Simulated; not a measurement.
In2Pt (Damiaoite):

```
Pt In
1.0
     0.00000    3.18200    3.18200
     3.18200    0.00000    3.18200
     3.18200    3.18200    0.00000
Pt In
1 2
Direct
  0.00000 0.00000 0.00000
  0.75000 0.75000 0.75000
  0.25000 0.25000 0.25000
```

- Program: an electronic-structure code
- Task: relaxation of cell and atoms
- Functional: RPBE
- Potentials or basis: built-in PAW
- Cutoff: 420 eV (not typed: the program's choice for these potentials)
- k mesh: 7 × 7 × 7
- Occupations: fermi-dirac, width 0.05 eV
- Spin: no spin polarisation

At the start: volume 21.48 Å³/atom.

Where does the relaxation end?

It ends after 7 steps and the volume is 23.27 Å³/atom (+8.3 %); space group Fm-3m (No. 225, to 0.05 Å).

Step by step:
| step | energy change (eV) | largest force (eV/Å) | volume (Å³) |
| --- | --- | --- | --- |
| 1 | 0.0000 | 0.0000 | 64.44 |
| 2 | -0.0593 | 0.0000 | 74.33 |
| 3 | -0.1210 | 0.0000 | 70.71 |
| 4 | -0.1242 | 0.0000 | 69.85 |
| 5 | -0.1265 | 0.0000 | 69.85 |
| 6 | -0.1266 | 0.0000 | 69.80 |
| 7 | -0.1266 | 0.0000 | 69.80 |

Final structure:
```cif
data_structure
_symmetry_space_group_name_H-M 'P 1'
_symmetry_Int_Tables_number 1
_cell_length_a 4.6215
_cell_length_b 4.6215
_cell_length_c 4.6215
_cell_angle_alpha 60.000
_cell_angle_beta 60.000
_cell_angle_gamma 60.000
_cell_volume 69.80
loop_
_atom_site_label
_atom_site_type_symbol
_atom_site_fract_x
_atom_site_fract_y
_atom_site_fract_z
_atom_site_occupancy
Pt1 Pt 0.00000 0.00000 0.00000 1
In1 In 0.75000 0.75000 0.75000 1
In2 In 0.25000 0.25000 0.25000 1
```

Caveat: the plane-wave basis is chosen anew once the cell has moved, so the energies of steps on either side of that aren't comparable; the PAW data sets come from PBE, with cores solved anew for the run's functional, which leaves a small shift of forces and pressure.

A run of the RPBE cell relaxation behind this (3 atoms in its input) took 10 s (wall time) on one thread of Intel Xeon at 2.3 GHz, with a peak memory of 0.4 GiB. Launch command: `dft run input.yaml --threads 1 --pin off --max-ram 3584MiB --backend cpu --events-out ev --progress --plain --runs-dir out`. The host was shared, and the program was a development build.
